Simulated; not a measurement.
**MgTe under changes of volume**

One of the cells (32.423 Å³/atom); the others are scaled copies at fixed shape and fractional positions:

```
CELL_PARAMETERS angstrom
4.52000 0.00000 0.00000
-2.26000 3.91443 0.00000
0.00000 0.00000 7.33000
ATOMIC_POSITIONS crystal
Te 0.66667 0.33333 0.88500
Te 0.33333 0.66667 0.38500
Mg 0.66667 0.33333 0.50000
Mg 0.33333 0.66667 0.00000
```

```yaml
Program: an electronic-structure code
Functional: r2SCAN
Potentials_or_basis: built-in PAW
Cutoff: "500 eV (not typed: the program's choice for these potentials)"
k_mesh: 7 × 7 × 4
Occupations: fermi-dirac, width 0.05 eV
Spin: no spin polarisation
```

```csv
volume (Å³/atom),energy over the lowest point (meV/atom),pressure (GPa),gap on the mesh (eV),largest force (eV/Å)
30.477,?,?,?,?
31.126,29.17,3.7,3.48,0.266
31.774,16.30,2.7,3.38,0.253
32.423,7.39,1.7,3.27,0.241
33.071,2.07,0.9,3.17,0.229
33.720,0.00,0.1,3.08,0.218
34.368,0.88,-0.6,2.99,0.207
```

Problem. What does the run at 30.477 Å³/atom give?

Solution. Energy over the lowest point 46.41 meV/atom; pressure 4.8 GPa; gap on the mesh 3.52 eV; largest force 0.279 eV/Å.

Worked out: A Birch-Murnaghan fit of order 3 (a polynomial in V^(-2/3)) to the other rows has its minimum at 33.84 Å³/atom with B0 = V·E''(V) = 37 GPa and B' = 4.1 at fixed shape and positions, which overstates the stiffness. It gives 46.44 meV/atom at 30.477 Å³/atom, against the run's 46.41, and -dE/dV = 4.8 GPa, against 4.8. A straight line through the other rows of the gap, of slope -4.98 eV per unit of ln V, extrapolates to 3.58 eV, against the run's 3.52.

Energies are extrapolated to zero smearing.

Caveats: odd divisions of the mesh miss points on the zone boundary, where band edges often lie, so the gap on the mesh can be too wide; spin-orbit coupling is left out, which moves the levels of the heavy elements; the PAW data sets come from PBE, with cores solved anew for the run's functional, which leaves a small shift of forces and pressure.

A mesh can miss the band edges.

Time and hardware: 7 timed runs behind this (r2SCAN single point; inputs of 4 atoms) needed 14 to 21 s of wall time each (median 15 s), on one thread of Intel Xeon at 2.3 GHz. Launch command: `dft run input.yaml --threads 1 --pin off --max-ram 3584MiB --backend cpu --events-out ev --progress --plain --runs-dir out`. The hosts were shared, so the times are rough. The program was a development build.
